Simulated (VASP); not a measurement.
# CdTe in VASP: notebook

The runs below take CdTe through single point, with HSE06, PBE.

All numbers are computed with VASP 6.6.1; they aren't measurements. Logs are shortened: lines on timing, memory, paths and dates and some standing lists are left out, and cuts for length are marked.

**Measured values to compare with.**

A printed reference work, data compilation reports, for a bulk crystal of CdTe at 0 K: band gap 1.607 eV.

The results are compared with them further down.

### Step 1. The cell of the first run

Symmetry: I-4m2, No. 119, tetragonal system. Conventional cell: a = 4.638 Å, b = 4.638 Å, c = 6.597 Å, α = 90.00°, β = 90.00°, γ = 90.00°. Cd (site symmetry -4m2) has 4 Te at 2.85 Å within 3.7 Å. Within 3.7 Å of Te (site symmetry -4m2) lie 4 Cd at 2.85 Å.

### Step 2. Single point, HSE06 (uniaxial z strain +0.6%)

Input file POSCAR:

```
CdTe
1.0
    0.0000000000      3.2799012452      3.2985966823
    3.2799012452      0.0000000000      3.2985966823
    3.2799012452      3.2799012452      0.0000000000
Cd Te
1 1
Direct
    0.0000000000      0.0000000000      0.0000000000
    0.2500000000      0.2500000000      0.2500000000
```

Input file INCAR.step1:

```
PREC = Accurate
ENCUT = 520
EDIFF = 1E-5
ISMEAR = 0
SIGMA = 0.01
LREAL = F
LASPH = T
NELM = 60
ALGO = Normal
ISIF = 2
LWAVE = T
LCHARG = F
GGA = PE
NBANDS = 16
```

Input file INCAR.step2:

```
PREC = Accurate
ENCUT = 520
EDIFF = 1E-7
ISMEAR = 0
SIGMA = 0.01
LREAL = F
LASPH = T
NELM = 60
ALGO = Normal
ISIF = 2
LWAVE = F
LCHARG = F
GGA = PE
LHFCALC = T
HFSCREEN = 0.2079
PRECFOCK = Normal
ISTART = 1
NBANDS = 16
```

Input file KPOINTS:

```
Automatic mesh
0
Gamma
  4 4 4
```

Potentials or basis: VASP PAW PBE potentials, release 64 (Cd, Te).

Run with:

```bash
> cat potpaw_PBE.64/Cd/POTCAR potpaw_PBE.64/Te/POTCAR > POTCAR
> cp INCAR.step1 INCAR
> mpirun -np 1 vasp_std > vasp.out
> cp INCAR.step2 INCAR
> mpirun -np 1 vasp_std > vasp.out
```

OUTCAR:

```text
PREC = Accurate
   ENCUT = 520
   EDIFF = 1E-7
   ISMEAR = 0
   LREAL = F
   LASPH = T
   NELM = 60
   ISIF = 2
   GGA = PE
   LHFCALC = T
   HFSCREEN = 0.2079
   PRECFOCK = Normal
   ISTART = 1

 ion  position               nearest neighbor table
   1  0.000  0.000  0.000-   2 2.85   2 2.85   2 2.85   2 2.85
   2  0.250  0.250  0.250-   1 2.85   1 2.85   1 2.85   1 2.85

  LATTYP: Found a body centered tetragonal cell.
 ALAT       =     4.6384808242
 C/A-ratio  =     1.4222745797

  Lattice vectors:

 A1 = (  -3.2799012452,   0.0000000000,   3.2985966823)
 A2 = (   3.2799012452,   0.0000000000,   3.2985966823)
 A3 = (   0.0000000000,   3.2799012452,  -3.2985966823)

Analysis of symmetry for initial positions (statically):
=====================================================================
 Subroutine PRICEL returns:
 Original cell was already a primitive cell.

 Routine SETGRP: Setting up the symmetry group for a
 body centered tetragonal supercell.

 Subroutine GETGRP returns: Found  8 space group operations
 (whereof  8 operations were pure point group operations)
 out of a pool of 16 trial point group operations.

The static configuration has the point symmetry D_2d.

Analysis of symmetry for dynamics (positions and initial velocities):
=====================================================================
 Subroutine PRICEL returns:
 Original cell was already a primitive cell.

 Routine SETGRP: Setting up the symmetry group for a
 body centered tetragonal supercell.

 Subroutine GETGRP returns: Found  8 space group operations
 (whereof  8 operations were pure point group operations)
 out of a pool of 16 trial point group operations.

The dynamic configuration has the point symmetry D_2d.

 Subroutine INISYM returns: Found  8 space group operations
 (whereof  8 operations are pure point group operations),
 and found     1 'primitive' translations

----------------------------------------------------------------------------------------

                                     Primitive cell

  volume of cell :      70.9710

  direct lattice vectors                    reciprocal lattice vectors
     0.000000000  3.279901245  3.298596682    -0.152443614  0.152443614  0.151579610
     3.279901245  0.000000000  3.298596682     0.152443614 -0.152443614  0.151579610
     3.279901245  3.279901245  0.000000000     0.152443614  0.152443614 -0.151579610

[... 78 lines left out ...]
   ISYM   =      3    0-nonsym 1-usesym 2-fastsym
   POTIM  = 0.5000    time-step for ionic-motion
   TEBEG  =    0.0;   TEEND  =   0.0 temperature during run
   PSTRESS=    0.0 pullay stress
   NELECT =      18.0000    total number of electrons
   NUPDOWN=      -1.0000    fix difference up-down
   EMIN   =  10.00;   EMAX   =-10.00  energy-range for DOS
   EFERMI =   0.00;   METHOD = LEGACY
   ISMEAR =     0;   SIGMA  =   0.01  broadening in eV -4-tet -1-fermi 0-gaus
   EFERMI_NEDOS =   21; number of points for ismear=-14 and -15
   IALGO  =     38    algorithm
   IMIX   =      1    mixing-type and parameters
     AMIX     =   0.40;   BMIX     =  1.00
     AMIX_MAG =   1.60;   BMIX_MAG =  1.00
  volume/ion in A,a.u.               =      35.49       239.47
  Fermi-wavevector in a.u.,A,eV,Ry     =   1.036268  1.958263 14.610635  1.073851
  Thomas-Fermi vector in A             =   2.170651
   LORBIT       =      0    0 simple, 1 ext, 2 COOP (PROOUT), +10 PAW based schemes
   GGA     = PE    functional components
   LHFCALC =     T    Hartree Fock is set to
   PRECFOCK=normal    Normal, Fast or Accurate (Low or Medium for compatibility)
   ENCUT4O =  -1.0   cutoff for four orbital integrals eV
   NKREDX  =     1    reduce k-point grid by
   NKREDY  =     1    reduce k-point grid by
   NKREDZ  =     1    reduce k-point grid by
   AEXX    =    0.2500 exact exchange contribution
   HFSCREEN=    0.2079 screening length (either q_TF or 0.3 A-1)
   HFSCREENC=   0.2079 screening length for correlation (either q_TF or 0.3 A-1)
   ENCUTFOCK=  -1.0 apply spherical cutoff to Coloumb kernel
   IVDW    =     0    specifies the selected vdW correction
   LEPSILON=     F    determine dielectric tensor
   LRPA    =     F    only Hartree local field effects (RPA)
 non-spin polarized calculation
 Gauss-broadening in eV      SIGMA  =   0.01
  energy-cutoff  :      520.00
  volume of cell :       70.97
 maximum number of plane-waves:      1930
 NGX is ok and might be reduce to    36
  NGX = 28; NGY = 28; NGZ = 28

 number of electron      18.0000006 magnetization

 Free energy of the ion-electron system (eV)
  ---------------------------------------------------
  ext. energy  EPLUGINS =         0.00000000
  ---------------------------------------------------
  free energy    TOTEN  =        -5.99444978 eV

  energy without entropy =       -5.99444978  energy(sigma->0) =       -5.99444978

 E-fermi :   1.5444     XC(G=0):  -7.0135

 val. band max:        1.4873945474   @ k =   0.0000   0.0000   0.0000
 cond. band min:       2.9059629823   @ k =   0.0000   0.0000   0.0000
 fundamental gap:      1.4185684349
 Fermi energy:         1.5444033690

 k-point     1 :       0.0000    0.0000    0.0000
  band No.  band energies     occupation
      1     -10.4017      2.00000
      2      -7.9989      2.00000
      3      -7.9976      2.00000
      4      -7.9976      2.00000
      5      -7.7650      2.00000
      6      -7.7648      2.00000
[... 224 lines left out ...]
      3      -7.8812      2.00000
      4      -7.7916      2.00000
      5      -7.7630      2.00000
      6      -7.1088      2.00000
[... 8 lines left out ...]
     15      13.6082      0.00000
     16      13.7262      0.00000

------------------------ aborting loop because EDIFF is reached ----------------------------------------

  FORCE on cell =-STRESS in cart. coord.  units (eV):
  Direction    XX          YY          ZZ          XY          YZ          ZX
  --------------------------------------------------------------------------------------
  -------------------------------------------------------------------------------------
  Total        0.0219927      0.0219927     -0.0246430      0.0000000     -0.0000000      0.0000000
  in kB        0.4964884      0.4964884     -0.5563188      0.0000000     -0.0000000      0.0000000
  external PRESSURE =       0.1455527 kB  Pullay stress =       0.0000000 kB

 VOLUME and BASIS-vectors are now :
 -----------------------------------------------------------------------------
  energy-cutoff  :      520.00
  volume of cell :       70.97
      direct lattice vectors                 reciprocal lattice vectors
     0.000000000  3.279901245  3.298596682    -0.152443614  0.152443614  0.151579610
     3.279901245  0.000000000  3.298596682     0.152443614 -0.152443614  0.151579610
     3.279901245  3.279901245  0.000000000     0.152443614  0.152443614 -0.151579610

 POSITION                                       TOTAL-FORCE (eV/Angst)
 -----------------------------------------------------------------------------------
      0.00000      0.00000      0.00000        -0.000000     -0.000000      0.000000
      1.63995      1.63995      1.64930         0.000000      0.000000      0.000000
 -----------------------------------------------------------------------------------
    total drift:                               -0.000001     -0.000001      0.000002

  FREE ENERGIE OF THE ION-ELECTRON SYSTEM (eV)
  ---------------------------------------------------
  free  energy   TOTEN  =        -5.9944497776 eV

  energy  without entropy=       -5.9944497776  energy(sigma->0) =       -5.99444978
```

Wall time 16 min (1 thread of Intel Xeon Platinum 8488C (Sapphire Rapids), shared host); peak memory 0.32 GiB.

Results:

| Quantity | Value |
| --- | --- |
| Free energy | -5.9944 eV |
| Pressure | 0.0 GPa |
| Band gap on the k mesh | 1.42 eV, direct |

Stress tensor (GPa, compression positive):
```
 0.05  0.00  0.00
 0.00  0.05  0.00
 0.00  0.00 -0.06
```

Caveat: the cell differs from its parent crystal (uniaxial z strain +0.6%); the PAW data sets were made with another functional, which shifts forces and pressure a little; spin-orbit coupling is left out, which moves the levels of the heavy elements.

(Continued in part 2 of 3.)
